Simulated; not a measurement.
A 6-atom cell of CsBH4 (F-43m) from a materials database was relaxed with 4 functionals in a plane-wave code, cell and atoms free, the symmetry of the start kept (meshes: PBE 6×6×6, r2SCAN 6×6×6, PBEsol 6×6×6, LDA 6×6×6). No spin polarisation and no zero-point or thermal motion.

The PBEsol result:
```yaml
crystal:
  lattice:
    - [0.00000, 3.60965, 3.60965]
    - [3.60965, 0.00000, 3.60965]
    - [3.60965, 3.60965, 0.00000]
  atoms:
    - { symbol: Cs, position: [0.00000, 0.00000, 0.00000] }
    - { symbol: B, position: [0.50000, 0.50000, 0.50000] }
    - { symbol: H, position: [0.59883, 0.59883, 0.59883] }
    - { symbol: H, position: [0.20351, 0.59883, 0.59883] }
    - { symbol: H, position: [0.59883, 0.59883, 0.20351] }
    - { symbol: H, position: [0.59883, 0.20351, 0.59883] }
```

It is cubic, F-43m (No. 216); conventional cell a = 7.219 Å, 15.68 Å³ an atom. Cs is surrounded by 12 H at 3.07 Å and 6 B at 3.61 Å; B is surrounded by 4 H at 1.24 Å and 6 Cs at 3.61 Å; H is surrounded by 1 B at 1.24 Å and 3 Cs at 3.07 Å.

**Question.** Order the functionals by the relaxed volume, smallest first.
A. PBEsol
B. PBE
C. r2SCAN
D. LDA

**Answer.** D (14.56 Å³/atom), A (15.68 Å³/atom), C (16.44 Å³/atom), B (17.01 Å³/atom).

**Question.** How does the cell change with r2SCAN?

**Answer.** a = 7.335 Å; the volume differs by +4.9 % from PBEsol's. Around Cs lie 12 H at 3.12 Å and 6 B at 3.67 Å; around B lie 4 H at 1.23 Å and 6 Cs at 3.67 Å; around H lie 1 B at 1.23 Å and 3 Cs at 3.12 Å.

**Question.** How does the cell change with LDA?

**Answer.** a = 7.044 Å; the volume differs by -7.1 % from PBEsol's. Around Cs lie 12 H at 2.99 Å and 6 B at 3.52 Å; around B lie 4 H at 1.23 Å and 6 Cs at 3.52 Å; around H lie 1 B at 1.23 Å and 3 Cs at 2.99 Å.

**Question.** Held at the r2SCAN cell, what mean stress do LDA and PBE find, and does its sign point to their own minimum?

**Answer.** Yes. LDA -1.02 GPa, and its relaxed volume is -11.5 % from r2SCAN's; PBE +0.66 GPa, and its relaxed volume is +3.5 % from r2SCAN's. Compression counts positive, so a positive stress asks for a larger cell.

Wall-clock times with 6 atoms in the input: LDA single point, 1.2 s; PBE band structure, 2.2 s; PBE relaxation, 3 s; PBEsol relaxation, 3.5 s; LDA relaxation, 4.9 s; r2SCAN relaxation, 7.7 s. They ran on 4 threads of Arm Neoverse V1. Launch command: `dft run input.yaml --threads 4 --pin off --max-ram 5529MiB --backend cpu --events-out ev --progress --plain --runs-dir out`. The times give a sense of scale, and aren't a controlled comparison. The hosts were shared with other jobs. The program was a development build.
